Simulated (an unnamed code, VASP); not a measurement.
## S in VASP and in the unnamed code

The input INCAR:

```
PREC     = Accurate       # precision mode
ENCUT    = 600            # plane-wave cutoff, eV
EDIFF    = 1E-7           # SCF threshold, eV
ISMEAR   = 1              # smearing method
SIGMA    = 0.02           # smearing width, eV
LREAL    = False          # projectors in reciprocal space
LASPH    = True           # aspherical terms in the spheres
NELM     = 60             # most SCF steps
ALGO     = Normal         # electronic algorithm
ISIF     = 3              # what is computed and relaxed
LWAVE    = False          # write WAVECAR
LCHARG   = False          # write CHGCAR
GGA      = RE             # functional
IVDW     = 12             # dispersion correction
IBRION   = 2              # ionic algorithm
NSW      = 80             # ionic steps
EDIFFG   = -0.001         # ionic threshold
```

File KPOINTS:

```
Automatic mesh
0
Gamma
  8 8 8
```

The input POSCAR:

```
S
1.0
    1.6385000000      0.9459884200      0.8613333300
   -1.6385000000      0.9459884200      0.8613333300
    0.0000000000     -1.8919768300      0.8613333300
S
1
Direct
    0.0000000000      0.0000000000      0.0000000000
```

Input for the unnamed code:

```yaml
crystal:
  lattice:
    - [1.6385, 0.94598842, 0.86133333]
    - [-1.6385, 0.94598842, 0.86133333]
    - [0.0, -1.89197683, 0.86133333]
  atoms:
    - { symbol: S, position: [0.0, 0.0, 0.0] }
kpoints:
  mp_grid:
    grid: [8, 8, 8]
hamiltonian:
  xc: revpbe
  dispersion: d3bj
scf:
  max_iter: 200
  n_extra_bands: 16
  occupations:
    method: methfessel_paxton
    width: 0.02
relax:
  f_tol: 0.001
  cell: {}
```

This isn't the form of S at room conditions, which is orthorhombic, of S8 rings.

Alike in both runs: task relaxation of cell and atoms; functional revPBE; dispersion D3(BJ); k mesh 8 × 8 × 8; occupations methfessel-paxton of order 1, width 0.02 eV; no spin polarisation.

```csv
,VASP,unnamed code
version,VASP 6.6.1,unnamed code
potentials or method,"VASP PAW PBE potentials, release 64 (S)","plane waves, PAW"
plane-wave cutoff (eV),600,420
valence electrons in the cell,6,6
```

|  | VASP | unnamed code | unnamed code less VASP |
| --- | --- | --- | --- |
| relaxed volume (Å³/atom) | 16.10 | 16.24 | +0.141 |
| relaxed cell length with the largest relative difference (Å) | 2.528 | 2.534 | +0.0061 |
| energy change over the relaxation (meV/atom) | -2587 | -2659 | -72.5 |

Caveats: the k mesh is coarse (spacing up to 0.41 Å⁻¹), so the values aren't converged; the volume moved by over 15 % (VASP); the PAW data sets were made with another functional, which shifts forces and pressure a little (VASP); the volume moved by +101 % from the deposited cell, more than functionals usually miss; pairwise dispersion overbinds metals, which lowers pressure and volume. Zero-point motion and thermal expansion aren't in these numbers.
